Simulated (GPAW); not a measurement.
# ZrS (Fm-3m) in GPAW: equation of state with r2SCAN

Aim: the equation of state of ZrS with r2SCAN.

All numbers are computed with GPAW 26.7.0; they aren't measurements. Logs are shortened: lines on timing, memory, paths and dates and some standing lists are left out, and cuts for length are marked. The log counts tension as positive stress, the text compression.

**1. The structure**

It takes space group Fm-3m (No. 225, cubic). Conventional cell: a = 5.250 Å, b = 5.250 Å, c = 5.250 Å, α = 90.00°, β = 90.00°, γ = 90.00°. Zr (site symmetry m-3m) is surrounded by 6 S at 2.62 Å. S (site symmetry m-3m) is surrounded by 6 Zr at 2.62 Å.

**2. Equation of state, r2SCAN**

run.py reads:

```python
from ase import Atoms
from ase.eos import EquationOfState
from ase.io import Trajectory
from ase.units import GPa
from gpaw import GPAW, PW

atoms = Atoms(['Zr', 'S'],
              cell=[[0.0, 2.625, 2.625],
                    [2.625, 0.0, 2.625],
                    [2.625, 2.625, 0.0]],
              scaled_positions=[[0.0, 0.0, 0.0],
                                [0.5, 0.5, 0.5]],
              pbc=True)

traj = Trajectory('eos.traj', 'w')
volumes, energies = [], []
for x in [0.94, 0.96, 0.98, 1.0, 1.02, 1.04, 1.06]:
    a = atoms.copy()
    a.set_cell(atoms.cell * x**(1 / 3), scale_atoms=True)
    calc = GPAW(mode=PW(600),
                xc='MGGA_X_R2SCAN+MGGA_C_R2SCAN',
                kpts={'size': (9, 9, 9), 'gamma': True},
                occupations={'name': 'fermi-dirac', 'width': 0.05},
                nbands=19,
                convergence={'density': 1e-05, 'energy': 1e-05},
                maxiter=150,
                txt=f'eos-{x:.2f}.txt')
    a.calc = calc
    energies.append(a.get_potential_energy(force_consistent=True))
    volumes.append(a.get_volume())
    p = -a.get_stress()[:3].mean() / GPa
    calc.write(f'eos-{x:.2f}.gpw')
    traj.write(a)
    print(f'{x:.2f} {volumes[-1]:10.4f} A^3 {energies[-1]:14.6f} eV {p:9.3f} GPa', flush=True)

v0, e0, B = EquationOfState(volumes, energies, eos='birchmurnaghan').fit()
print(f'V0 = {v0:.4f} A^3, E0 = {e0:.6f} eV, B0 = {B / GPa:.2f} GPa')
```

Potentials or basis: GPAW PAW data sets (gpaw-data 1.2.1), pw.

Run with:

```console
> OMP_NUM_THREADS=1 python run.py
```

Output:

```text
__  _  _
 | _ |_)|_||  |
 |__||  | ||/\| - 26.7.0

Input parameters:
  mode=PW(ecut=600.0),
  convergence={'density': 1e-05, 'energy': 1e-05},
  kpts=MonkhorstPack(size=(9, 9, 9), gamma=True),
  maxiter=150,
  nbands=19,
  occupations=Occupations(name='fermi-dirac', width=0.05),
  xc=XC(name='MGGA_X_R2SCAN+MGGA_C_R2SCAN')

Diagonalizing LCAO Hamiltonian
Converting LCAO to pw mode

               S

       Zr

Atoms  # Å, Bohr magnetons
|   | symbol |        x |        y |        z |    initial magnetic moments |
|---|--------|----------|----------|----------|-----------------------------|
| 0 |     Zr | 0.000000 | 0.000000 | 0.000000 | ( 0.0000,  0.0000,  0.0000) |
| 1 |      S | 2.571414 | 2.571414 | 2.571414 | ( 0.0000,  0.0000,  0.0000) |

Unit cell  # Å
| periodic |        x |        y |        z |  lengths |    angles |
|----------|----------|----------|----------|----------|-----------|
|      yes | 0.000000 | 2.571414 | 2.571414 | 3.636528 | 60.000000 |
|      yes | 2.571414 | 0.000000 | 2.571414 | 3.636528 | 60.000000 |
|      yes | 2.571414 | 2.571414 | 0.000000 | 3.636528 | 60.000000 |

Number of symmetries: 48
Symmetry operations  # r_c * U_cc + t_c -> r_c
|    | kind |            matrix            |
|----|------|------------------------------|
|  0 |  σ   |  1, 0, 0,  1, 0,-1,  1,-1, 0 |
|  1 |  C2  |  1, 0, 0,  1,-1, 0,  1, 0,-1 |
|  2 |  E   |  1, 0, 0,  0, 1, 0,  0, 0, 1 |
|  3 |  σ   |  1, 0, 0,  0, 0, 1,  0, 1, 0 |
|  4 |  C4  |  1, 0,-1,  1, 0, 0,  1,-1, 0 |
|  5 |  S6  |  1, 0,-1,  1,-1, 0,  1, 0, 0 |
|  6 |  σ   |  1, 0,-1,  0, 1,-1,  0, 0,-1 |
|  7 |  C3  |  1, 0,-1,  0, 0,-1,  0, 1,-1 |
|  8 |  S6  |  1,-1, 0,  1, 0, 0,  1, 0,-1 |
|  9 |  C4  |  1,-1, 0,  1, 0,-1,  1, 0, 0 |
| 10 |  C3  |  1,-1, 0,  0,-1, 1,  0,-1, 0 |
| 11 |  σ   |  1,-1, 0,  0,-1, 0,  0,-1, 1 |
| 12 |  σ   |  0, 1, 0,  1, 0, 0,  0, 0, 1 |
| 13 |  C4  |  0, 1, 0,  0, 1,-1, -1, 1, 0 |
| 14 |  C3  |  0, 1, 0,  0, 0, 1,  1, 0, 0 |
| 15 |  S6  |  0, 1, 0, -1, 1, 0,  0, 1,-1 |
| 16 |  C2  |  0, 1,-1,  1, 0,-1,  0, 0,-1 |
| 17 |  σ   |  0, 1,-1,  0, 1, 0, -1, 1, 0 |
| 18 |  S4  |  0, 1,-1,  0, 0,-1,  1, 0,-1 |
| 19 |  C4  |  0, 1,-1, -1, 1, 0,  0, 1, 0 |
| 20 |  C3  |  0, 0, 1,  1, 0, 0,  0, 1, 0 |
| 21 |  σ   |  0, 0, 1,  0, 1, 0,  1, 0, 0 |
| 22 |  S6  |  0, 0, 1,  0,-1, 1, -1, 0, 1 |
| 23 |  C4  |  0, 0, 1, -1, 0, 1,  0,-1, 1 |
| 24 |  S4  |  0, 0,-1,  1, 0,-1,  0, 1,-1 |
| 25 |  C3  |  0, 0,-1,  0, 1,-1,  1, 0,-1 |
| 26 |  C2  |  0, 0,-1,  0,-1, 0, -1, 0, 0 |
| 27 |  S6  |  0, 0,-1, -1, 0, 0,  0,-1, 0 |
| 28 |  S4  |  0,-1, 1,  1,-1, 0,  0,-1, 0 |
| 29 |  C4  |  0,-1, 1,  0, 0, 1, -1, 0, 1 |
| 30 |  C2  |  0,-1, 1,  0,-1, 0,  1,-1, 0 |
| 31 |  σ   |  0,-1, 1, -1, 0, 1,  0, 0, 1 |
| 32 |  C3  |  0,-1, 0,  1,-1, 0,  0,-1, 1 |
| 33 |  S6  |  0,-1, 0,  0, 0,-1, -1, 0, 0 |
| 34 |  S4  |  0,-1, 0,  0,-1, 1,  1,-1, 0 |
| 35 |  C2  |  0,-1, 0, -1, 0, 0,  0, 0,-1 |
| 36 |  C2  | -1, 1, 0,  0, 1, 0,  0, 1,-1 |
| 37 |  S6  | -1, 1, 0,  0, 1,-1,  0, 1, 0 |
| 38 |  S4  | -1, 1, 0, -1, 0, 1, -1, 0, 0 |
| 39 |  C3  | -1, 1, 0, -1, 0, 0, -1, 0, 1 |
| 40 |  S6  | -1, 0, 1,  0, 0, 1,  0,-1, 1 |
| 41 |  C2  | -1, 0, 1,  0,-1, 1,  0, 0, 1 |
| 42 |  C3  | -1, 0, 1, -1, 1, 0, -1, 0, 0 |
| 43 |  S4  | -1, 0, 1, -1, 0, 0, -1, 1, 0 |
| 44 |  C2  | -1, 0, 0,  0, 0,-1,  0,-1, 0 |
| 45 |  i   | -1, 0, 0,  0,-1, 0,  0, 0,-1 |
| 46 |  σ   | -1, 0, 0, -1, 1, 0, -1, 0, 1 |
| 47 |  C2  | -1, 0, 0, -1, 0, 1, -1, 1, 0 |

BZ-sampling:
  Number of BZ points: 729
  Number of IBZ points: 35

  Monkhorst-Pack size: [9, 9, 9]
  Monkhorst-Pack shift: [0, 0, 0]

K-points  # in reciprocal-cell coordinates
|     |                                coordinates |     weight |
|-----|--------------------------------------------|------------|
|   0 | (  0.00000000,   0.00000000,   0.00000000) | 0.00137174 |
|   1 | (  0.11111111,   0.11111111,   0.00000000) | 0.00823045 |
|   2 | (  0.11111111,   0.11111111,   0.11111111) | 0.01097394 |
|   3 | (  0.22222222,   0.11111111,   0.11111111) | 0.01646091 |
|   4 | (  0.22222222,   0.22222222,   0.00000000) | 0.00823045 |
|   5 | (  0.22222222,   0.22222222,   0.11111111) | 0.03292181 |
|   6 | (  0.22222222,   0.22222222,   0.22222222) | 0.01097394 |
|   7 | (  0.33333333,   0.22222222,   0.11111111) | 0.03292181 |
|   8 | (  0.33333333,   0.22222222,   0.22222222) | 0.03292181 |
|   9 | (  0.33333333,   0.33333333,  -0.33333333) | 0.01646091 |
| ... |                                            |            |
|  34 | (  0.44444444,   0.44444444,   0.44444444) | 0.01097394 |

Plane wave coefficients: 1153
Cutoff: 600.0 eV

Spin-components: 1 (collinear spins)
Bands:           19
Projectors:      11
Spin-degeneracy: 2
Datatype:        complex128

Parallelization:
  kpt:    1
  domain: 1
  band:   1

Density:
  Valence electrons: 18.0
  Components: 1
  Grid points: [21 21 21]
  Charge: 0.0  # |e|

Potential:
  Grid points: [21 21 21]

species:
  Zr:
    name:    Zirconium
    Z:       40.0
    valence: 12
    core:    28
    charge:  0.0  # [|e|]
    compensation charges:
      type: gauss
      rc: 0.40  # [Å]
      lmax: 2
    cutoffs:
      filter: 2.39  # [Å]
      core: 1.59  # [Å]
    projectors
    | kind |    occ | energy [eV] | rcut [Å] |
    |------|--------|-------------|----------|
    |   4s |  2.000 |     -54.478 |    1.323 |
    |   5s |  2.000 |      -4.438 |    1.323 |
    |   4p |  6.000 |     -32.467 |    1.334 |
    |   5p |  0.000 |      -1.470 |    1.334 |
    |   4d |  2.000 |      -3.600 |    1.244 |
    |    d |        |      23.611 |    1.244 |

    Using partial waves for Zr as LCAO basis

  S:
    name:    Sulfur
    Z:       16.0
    valence: 6
    core:    10
    charge:  0.0  # [|e|]
    compensation charges:
      type: gauss
      rc: 0.24  # [Å]
      lmax: 2
    cutoffs:
      filter: 1.77  # [Å]
      core: 1.66  # [Å]
    projectors
    | kind |    occ | energy [eV] | rcut [Å] |
    |------|--------|-------------|----------|
    |   3s |  2.000 |     -17.254 |    0.974 |
    |   3p |  4.000 |      -7.008 |    0.979 |
    |    s |        |       9.957 |    0.974 |
    |    p |        |      20.203 |    0.979 |
    |    d |        |       0.000 |    0.900 |

    Using partial waves for S as LCAO basis

Reference energy: -108751.191133  # eV

eigensolver:
  PPCG
  Converge bands: occupied
  niter=2

density mixing:
  MSR1-Mixer
  Pratt-step length: 0.05
  Maximum mixing coefficient: 0.75
  Old densities: 10
  SVD Regularization: 0.005
  Good broyden scale: 1.0
  Trust region scale: 1.0
  Backstep threshold: 4.0
  History deletion threshold: 6.0
  Fourier metric: weight=20.0, sigma=0.015

occupation numbers:
  Fermi-Dirac:
    width: 0.0500  # eV

poisson solver:
  ecut: 4800.0  # eV

xc functional:
  name: MGGA_X_R2SCAN+MGGA_C_R2SCAN with 2 nearest neighbor stencil

convergence criteria:
[... 6 lines left out ...]
|iter     | |      energy | eigst |  dens |
|---------|-|-------------|-------|-------|
|iter:   1| |  -34.797349 | +0.44 |       |
|iter:   2| |  -29.687952 | -1.18 | -1.35 |
|iter:   3| |-2005582.336762 | +5.43 | -1.34 |
|iter:   4| |  -22.374549 | +1.86 | +1.95 |
|iter:   5| |  -29.653678 | +0.53 | -0.71 |
|iter:   6| |  -29.624450 | -1.32 | -1.75 |
|iter:   7| |  -29.628245 | -3.19 | -2.12 |
|iter:   8| |  -29.625668 | -3.59 | -2.35 |
|iter:   9| |  -29.625608 | -4.37 | -2.99 |
|iter:  10| |  -29.625606c| -6.02 | -3.39 |
|iter:  11| |  -29.625598c| -6.19 | -3.61 |
|iter:  12| |  -29.625598c| -7.26 | -4.36 |
|iter:  13| |  -29.625598c| -7.86c| -4.99 |
|iter:  14| |  -29.625598c| -8.24c| -5.81c|

Converged in 14 steps
Energy contributions relative to reference atoms: (reference = -108751.191133)

Energy contributions:
  Kinetic:           6.933462
  Coulomb:          -5.537951
  Zero:              0.264423
  External:          0.000000
  Xc:              -31.280197
  Entropy:          -0.010670
  Spinorbit:         0.000000
  ----------------------------
  Free energy:     -29.630933
  Extrapolated:    -29.625598

dipole moment: (-18.764306, -18.764306, -18.764306)  # |e|*Ang

Fermi level: 12.211
Eigenvalues  # (at kpt = [0.000, 0.000, 0.000])
| band index |      eig [eV] | occ [0-2] |
|------------|---------------|-----------|
|          0 |       -39.458 |     2.000 |
|        ... |               |           |
|          5 |         8.290 |     2.000 |
|          6 |         8.290 |     2.000 |
|          7 |         8.290 |     2.000 |
|          8 |        10.710 |     2.000 |
|          9 |        10.710 |     2.000 |
|         10 |        10.710 |     2.000 |
|         11 |        11.496 |     2.000 |
|         12 |        11.496 |     2.000 |
|         13 |        15.161 |     0.000 |
|         14 |        20.053 |     0.000 |
|         15 |        25.175 |     0.000 |
|         16 |        25.175 |     0.000 |
|         17 |        25.175 |     0.000 |
|         18 |        30.039 |     0.000 |

No gap
No difference between direct/indirect transitions

Stress tensor  # eV/Ang^3
|         x |         y |         z |
|-----------|-----------|-----------|
| -0.043751 | -0.000000 |  0.000000 |
| -0.000000 | -0.043751 |  0.000000 |
|  0.000000 |  0.000000 | -0.043751 |

# Writing to eos-0.94.gpw (mode='')
```

Run time: 7.7 min. Hardware: 1 thread of Arm Neoverse V2, shared host; peak memory 0.84 GiB.

What came out:

```yaml
Equilibrium_volume: "17.81 Å³/atom (rough: see the caveat)"
Bulk_modulus: 139 GPa (rough)
```

Energy against volume, from the lowest point:
```tsv
volume (Å³/atom)	energy (meV/atom)
17.003	17.19
17.364	4.93
17.726	0.00
18.088	1.65
18.450	9.00
18.811	21.80
19.173	39.33
```

Caveat: the PAW data sets were made with another functional, which shifts forces and pressure a little.
